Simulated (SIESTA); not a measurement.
InAs: equation of state with LDA

Crystal: InAs.

```
CELL_PARAMETERS angstrom
4.31140 0.00000 0.00000
-2.15570 3.73378 0.00000
0.00000 0.00000 7.08879
ATOMIC_POSITIONS crystal
In 0.33333 0.66667 0.00059
In 0.66667 0.33333 0.50059
As 0.33333 0.66667 0.37491
As 0.66667 0.33333 0.87491
```

Measurements of this composition are mostly on another form, of space group No. 216.

```
Program             : SIESTA 5.4.2
Task                : equation of state
Functional          : LDA
Potentials or basis : PseudoDojo 0.4 standard (LDA files)
Basis               : DZP (energy shift 0.003 Ry; two zetas on semicore shells)
Grid cutoff         : 500 Ry
Energy shift        : 0.003 Ry
k mesh              : 7 × 7 × 4
Occupations         : fermi-dirac, width 0.05 eV
Spin                : no spin polarisation
```

The equilibrium volume is 27.40 Å³/atom. The bulk modulus at fixed shape and positions is 62 GPa and the pressure derivative of the bulk modulus is 5.1.

Energy against volume, from the lowest point:
| volume (Å³/atom) | energy (meV/atom) |
| --- | --- |
| 26.817 | 2.48 |
| 27.387 | 0.00 |
| 27.958 | 2.08 |
| 28.529 | 8.27 |
| 29.099 | 18.00 |
| 29.670 | 30.89 |
| 30.240 | 46.55 |

All runs of the series together: 6.5 min on 1 thread of Arm Neoverse V2 (shared host).

Caveat: the cell was scaled at fixed shape and fractional positions, which overstates the stiffness of a crystal with free parameters, most of all of layers and chains; the basis of atomic orbitals isn't converged, which shifts pressures, moduli and gaps.
